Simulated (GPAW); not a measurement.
# CaSe (Fm-3m) in GPAW: notebook

The runs below take CaSe through relaxation of the atoms, with PBE.

Everything below comes from runs of GPAW 26.7.0. Logs are shortened: lines on timing, memory, paths and dates and some standing lists are left out, and cuts for length are marked. The log counts tension as positive stress, the text compression.

**Measured values to compare with.**

From a printed reference work, monograph, original work of 1988, for a bulk crystal of CaSe at 2 K: band gap 3.85 eV (indirect).

The runs below are set against these values where they give the same quantity.

### 1 Starting point

Symmetry: Fm-3m, No. 225, cubic system. The conventional cell has a = 5.912 Å, b = 5.912 Å, c = 5.912 Å, α = 90.00°, β = 90.00°, γ = 90.00°. Around Se (site symmetry m-3m) lie 6 Ca at 2.96 Å. Ca (site symmetry m-3m) has 6 Se at 2.96 Å as nearest neighbours.

### 2 Relaxation of the atoms, PBE (strain = -0.01)

run.py reads:

```python
from ase import Atoms
from ase.io import write
from ase.optimize import BFGS
from gpaw import GPAW, PW

atoms = Atoms(['Se', 'Ca'],
              cell=[[0.0, 2.956, 2.956],
                    [2.92644, 0.0, 2.956],
                    [2.92644, 2.956, 0.0]],
              scaled_positions=[[0.5, 0.5, 0.5],
                                [0.0, 0.0, 0.0]],
              pbc=True)

calc = GPAW(mode=PW(600),
            xc='PBE',
            kpts={'size': (8, 8, 8), 'gamma': True},
            occupations={'name': 'fermi-dirac', 'width': 0.05},
            nbands=16,
            convergence={'density': 1e-05, 'forces': 0.0001},
            maxiter=150,
            txt='gpaw.txt')
atoms.calc = calc
opt = BFGS(atoms, trajectory='relax.traj', logfile='-')
done = opt.run(fmax=0.02, steps=60)
calc.write('gs.gpw')
write('result.traj', atoms)
print('Converged:', done)
print('Cell:', atoms.cell.cellpar().round(4))
print('Volume:', round(atoms.get_volume(), 4))
print(atoms.get_scaled_positions().round(5))
```

Potentials or basis: GPAW PAW data sets (gpaw-data 1.2.1), pw.

On the command line:

```bash
OMP_NUM_THREADS=1 python run.py
```

gpaw.txt:

```text
__  _  _
 | _ |_)|_||  |
 |__||  | ||/\| - 26.7.0

Input parameters:
  mode=PW(ecut=600.0),
  convergence={'density': 1e-05, 'forces': 0.0001},
  kpts=MonkhorstPack(size=(8, 8, 8), gamma=True),
  maxiter=150,
  nbands=16,
  occupations=Occupations(name='fermi-dirac', width=0.05),
  xc=XC(name='PBE')

Diagonalizing LCAO Hamiltonian
Converting LCAO to pw mode

                Se

       Ca

Atoms  # Å, Bohr magnetons
|   | symbol |        x |        y |        z |    initial magnetic moments |
|---|--------|----------|----------|----------|-----------------------------|
| 0 |     Se | 2.926440 | 2.956000 | 2.956000 | ( 0.0000,  0.0000,  0.0000) |
| 1 |     Ca | 0.000000 | 0.000000 | 0.000000 | ( 0.0000,  0.0000,  0.0000) |

Unit cell  # Å
| periodic |        x |        y |        z |  lengths |    angles |
|----------|----------|----------|----------|----------|-----------|
|      yes | 0.000000 | 2.956000 | 2.956000 | 4.180415 | 60.331898 |
|      yes | 2.926440 | 0.000000 | 2.956000 | 4.159566 | 59.834051 |
|      yes | 2.926440 | 2.956000 | 0.000000 | 4.159566 | 59.834051 |

Number of symmetries: 16
Symmetry operations  # r_c * U_cc + t_c -> r_c
|    | kind |            matrix            |
|----|------|------------------------------|
|  0 |  σ   |  1, 0, 0,  1, 0,-1,  1,-1, 0 |
|  1 |  C2  |  1, 0, 0,  1,-1, 0,  1, 0,-1 |
|  2 |  E   |  1, 0, 0,  0, 1, 0,  0, 0, 1 |
|  3 |  σ   |  1, 0, 0,  0, 0, 1,  0, 1, 0 |
|  4 |  C2  |  0, 1,-1,  1, 0,-1,  0, 0,-1 |
|  5 |  σ   |  0, 1,-1,  0, 1, 0, -1, 1, 0 |
|  6 |  S4  |  0, 1,-1,  0, 0,-1,  1, 0,-1 |
|  7 |  C4  |  0, 1,-1, -1, 1, 0,  0, 1, 0 |
|  8 |  S4  |  0,-1, 1,  1,-1, 0,  0,-1, 0 |
|  9 |  C4  |  0,-1, 1,  0, 0, 1, -1, 0, 1 |
| 10 |  C2  |  0,-1, 1,  0,-1, 0,  1,-1, 0 |
| 11 |  σ   |  0,-1, 1, -1, 0, 1,  0, 0, 1 |
| 12 |  C2  | -1, 0, 0,  0, 0,-1,  0,-1, 0 |
| 13 |  i   | -1, 0, 0,  0,-1, 0,  0, 0,-1 |
| 14 |  σ   | -1, 0, 0, -1, 1, 0, -1, 0, 1 |
| 15 |  C2  | -1, 0, 0, -1, 0, 1, -1, 1, 0 |

BZ-sampling:
  Number of BZ points: 512
  Number of IBZ points: 59

  Monkhorst-Pack size: [8, 8, 8]
  Monkhorst-Pack shift: [0.0625, 0.0625, 0.0625]

K-points  # in reciprocal-cell coordinates
|     |                                coordinates |     weight |
|-----|--------------------------------------------|------------|
|   0 | (  0.00000000,   0.00000000,   0.00000000) | 0.00195312 |
|   1 | (  0.00000000,   0.12500000,   0.12500000) | 0.00390625 |
|   2 | (  0.00000000,   0.25000000,   0.25000000) | 0.00390625 |
|   3 | (  0.00000000,   0.37500000,   0.37500000) | 0.00390625 |
|   4 | (  0.00000000,   0.50000000,   0.50000000) | 0.00195312 |
|   5 | (  0.12500000,   0.12500000,   0.00000000) | 0.00781250 |
|   6 | (  0.12500000,   0.12500000,   0.12500000) | 0.01562500 |
|   7 | (  0.12500000,   0.25000000,   0.12500000) | 0.01562500 |
|   8 | (  0.12500000,   0.25000000,   0.25000000) | 0.01562500 |
|   9 | (  0.12500000,   0.37500000,   0.25000000) | 0.01562500 |
| ... |                                            |            |
|  58 | (  0.50000000,   0.50000000,   0.50000000) | 0.00781250 |

Plane wave coefficients: 1727
Cutoff: 600.0 eV

Spin-components: 1 (collinear spins)
Bands:           16
Projectors:      10
Spin-degeneracy: 2
Datatype:        complex128

Parallelization:
  kpt:    1
  domain: 1
  band:   1

Density:
  Valence electrons: 16.0
  Components: 1
  Grid points: [24 24 24]
  Charge: 0.0  # |e|

Potential:
  Grid points: [24 24 24]

species:
  Se:
    name:    Selenium
    Z:       34.0
    valence: 6
    core:    28
    charge:  0.0  # [|e|]
    compensation charges:
      type: gauss
      rc: 0.27  # [Å]
      lmax: 2
    cutoffs:
      filter: 1.77  # [Å]
      core: 2.67  # [Å]
    projectors
    | kind |    occ | energy [eV] | rcut [Å] |
    |------|--------|-------------|----------|
    |   4s |  2.000 |     -17.277 |    0.847 |
    |   4p |  4.000 |      -6.512 |    1.005 |
    |    s |        |       9.935 |    0.847 |
    |    p |        |      20.699 |    1.005 |
    |    d |        |       0.000 |    0.847 |

    Using partial waves for Se as LCAO basis

  Ca:
    name:    Calcium
    Z:       20.0
    valence: 10
    core:    10
    charge:  0.0  # [|e|]
    compensation charges:
      type: gauss
      rc: 0.37  # [Å]
      lmax: 2
    cutoffs:
      filter: 2.10  # [Å]
      core: 1.17  # [Å]
    projectors
    | kind |    occ | energy [eV] | rcut [Å] |
    |------|--------|-------------|----------|
    |   3s |  2.000 |     -47.086 |    1.175 |
    |   4s |  2.000 |      -3.766 |    1.175 |
    |   3p |  6.000 |     -28.008 |    1.154 |
    |    p |        |      -0.797 |    1.154 |
    |    d |        |       0.000 |    0.937 |

    Using partial waves for Ca as LCAO basis

Reference energy: -84614.401363  # eV

eigensolver:
  PPCG
  Converge bands: occupied
  niter=2

density mixing:
  MSR1-Mixer
  Pratt-step length: 0.05
  Maximum mixing coefficient: 0.75
  Old densities: 10
  SVD Regularization: 0.005
  Good broyden scale: 1.0
  Trust region scale: 1.0
  Backstep threshold: 4.0
  History deletion threshold: 6.0
  Fourier metric: weight=20.0, sigma=0.015

occupation numbers:
  Fermi-Dirac:
    width: 0.0500  # eV

poisson solver:
  ecut: 4800.0  # eV

xc functional:
  name: PBE with 2 nearest neighbor stencil

convergence criteria:
- Maximum integral of absolute [dens]ity change: 1e-05 electrons / valence electron
- Maximum change in the atomic [forces] across last 2 cycles: 0.0001 eV/Ang OR
Maximum error relative to the maximum force is below inf
- Maximum [total energy] change in last 3 cyles: 0.0005 eV / valence electron
- Maximum integral of absolute [eigenst]ate change: 4e-08 eV^2 / valence electron
maximum number of iterations: 150

SCF iterations
|iter     | |      energy | eigst |  dens |force |
|---------|-|-------------|-------|-------|------|
|iter:   1| |   -9.544843 | +0.17 |       |      |
|iter:   2| |   -9.586444 | -1.53 | -1.21 |      |
|iter:   3| |   -9.561622 | -2.41 | -1.24 |      |
|iter:   4| |   -9.563781 | -3.37 | -1.58 |      |
|iter:   5| |   -9.560755c| -3.39 | -1.83 |      |
|iter:   6| |   -9.560734c| -5.05 | -2.65 |      |
|iter:   7| |   -9.560741c| -5.93 | -3.06 |      |
|iter:   8| |   -9.560742c| -7.11 | -3.95 |      |
|iter:   9| |   -9.560742c| -8.31c| -4.47 |      |
|iter:  10| |   -9.560742c| -8.77c| -5.32c|      |
|iter:  11| |   -9.560742c| -9.58c| -6.28c|-23.58c|

Converged in 11 steps
Energy contributions relative to reference atoms: (reference = -84614.401363)

Energy contributions:
  Kinetic:          14.110673
  Coulomb:         -11.494894
  Zero:             -0.575750
  External:          0.000000
  Xc:              -11.600771
  Entropy:          -0.000000
  Spinorbit:         0.000000
  ----------------------------
  Free energy:      -9.560742
  Extrapolated:     -9.560742

dipole moment: (-19.318676, -19.513814, -19.513814)  # |e|*Ang

Fermi level: 5.661
Eigenvalues  # (at kpt = [0.000, 0.000, 0.000])
| band index |      eig [eV] | occ [0-2] |
|------------|---------------|-----------|
|          0 |       -35.125 |     2.000 |
|          1 |       -16.147 |     2.000 |
|          2 |       -16.147 |     2.000 |
|          3 |       -16.144 |     2.000 |
|          4 |        -7.233 |     2.000 |
|          5 |         4.589 |     2.000 |
[... 8 lines left out ...]
|         14 |        14.320 |     0.000 |
|         15 |        16.941 |     0.000 |

Gap: 2.014 eV
Transition (v -> c):
  (s=0, k=0, n=7, [0.00, 0.00, 0.00]) -> (s=0, k=4, n=8, [0.00, 0.50, 0.50])
Direct/indirect transitions are different
Direct gap: 2.946 eV
Transition at: (s=0, k=54, n=7, [0.50, 0.50, 0.00])

Forces  # eV/Ang
|       x |        y |        z |
|---------|----------|----------|
| 0.00000 |  0.00000 |  0.00000 |  # Se   0
| 0.00000 | -0.00000 | -0.00000 |  # Ca   1

# Writing to gs.gpw (mode='')
```

It took 37 s on 1 thread of Arm Neoverse V1, shared host; peak memory 0.18 GiB.

Results:

```
Free energy            : -9.5607 eV
Band gap on the k mesh : 2.01 eV, indirect (least direct gap 2.95 eV)
```

Final structure:
```xyz
2
Lattice="0.0000 2.9560 2.9560 2.9264 0.0000 2.9560 2.9264 2.9560 0.0000" Properties=species:S:1:pos:R:3 pbc="T T T"
Se    2.9264    2.9560    2.9560
Ca    0.0000    0.0000    0.0000
```

Levels at points of the mesh, in eV from the valence-band top:
```
           k point  band 5  band 6  band 7  band 8  band 9  band 10  band 11  band 12
(0.00, 0.00, 0.00)  -11.83    0.00    0.00    0.00    3.41     3.69     3.69     3.75
(0.00, 0.50, 0.50)  -11.22   -2.53   -0.97   -0.97    2.01     5.05     5.10     6.03
(0.50, 0.50, 0.00)  -11.23   -2.57   -0.95   -0.93    2.02     5.02     5.13     6.02
(0.50, 0.50, 0.50)  -11.11   -3.32   -1.21   -1.20    4.53     5.48     5.50     5.52
```

Caveat: the density grid can change from cell to cell, which puts small steps into energies and stress; the relaxation stopped at its first step, so nothing moved; the real-space grid changes only in steps as the cell moves. A k mesh can miss the band edges.

### 3 Relaxation of the atoms, PBE

run.py, as its differences from that of step 2:

```diff
@@ -7,4 +7,4 @@
               cell=[[0.0, 2.956, 2.956],
-                    [2.92644, 0.0, 2.956],
-                    [2.92644, 2.956, 0.0]],
+                    [2.956, 0.0, 2.956],
+                    [2.956, 2.956, 0.0]],
               scaled_positions=[[0.5, 0.5, 0.5],
```

Potentials or basis: GPAW PAW data sets (gpaw-data 1.2.1), pw.

On the command line:

```bash
OMP_NUM_THREADS=1 python run.py
```

Wall time 19 s (1 thread of Arm Neoverse V1, shared host); peak memory 0.16 GiB.

Results (log left out):

```yaml
Free_energy: -9.5672 eV
Band_gap_on_the_k_mesh: 2.05 eV, indirect (least direct gap 2.98 eV)
```

Final structure:
```cif
data_structure
_symmetry_space_group_name_H-M 'P 1'
_symmetry_Int_Tables_number 1
_cell_length_a 4.1804
_cell_length_b 4.1804
_cell_length_c 4.1804
_cell_angle_alpha 60.000
_cell_angle_beta 60.000
_cell_angle_gamma 60.000
_cell_volume 51.66
loop_
_atom_site_label
_atom_site_type_symbol
_atom_site_fract_x
_atom_site_fract_y
_atom_site_fract_z
_atom_site_occupancy
Se1 Se 0.50000 0.50000 0.50000 1
Ca1 Ca 0.00000 0.00000 0.00000 1
```

Levels at points of the mesh, in eV from the valence-band top:
```
           k point  band 4  band 5  band 6  band 7  band 8  band 9  band 10  band 11  band 12
(0.00, 0.00, 0.00)  -20.77  -11.79    0.00    0.00    0.00    3.36     3.72     3.72     3.72
(0.50, 0.50, 0.00)  -20.80  -11.20   -2.53   -0.94   -0.94    2.05     5.02     5.07     5.99
(0.50, 0.50, 0.50)  -20.77  -11.09   -3.28   -1.18   -1.18    4.52     5.46     5.49     5.49
```

Caveat: the density grid can change from cell to cell, which puts small steps into energies and stress; the relaxation stopped at its first step, so nothing moved; the real-space grid changes only in steps as the cell moves.

### 4 How close it comes

Step 3. Against the measured gap of CaSe, 3.85 eV (indirect; 2 K; a printed reference work, monograph, original work of 1988), the calculated 2.05 eV is off by -1.80 eV. Spin-orbit coupling on Se is left out. The value is that of PBE on a finite k mesh, which can miss the band edges, without temperature or zero-point motion. Semilocal functionals fall short of measured gaps as a rule.
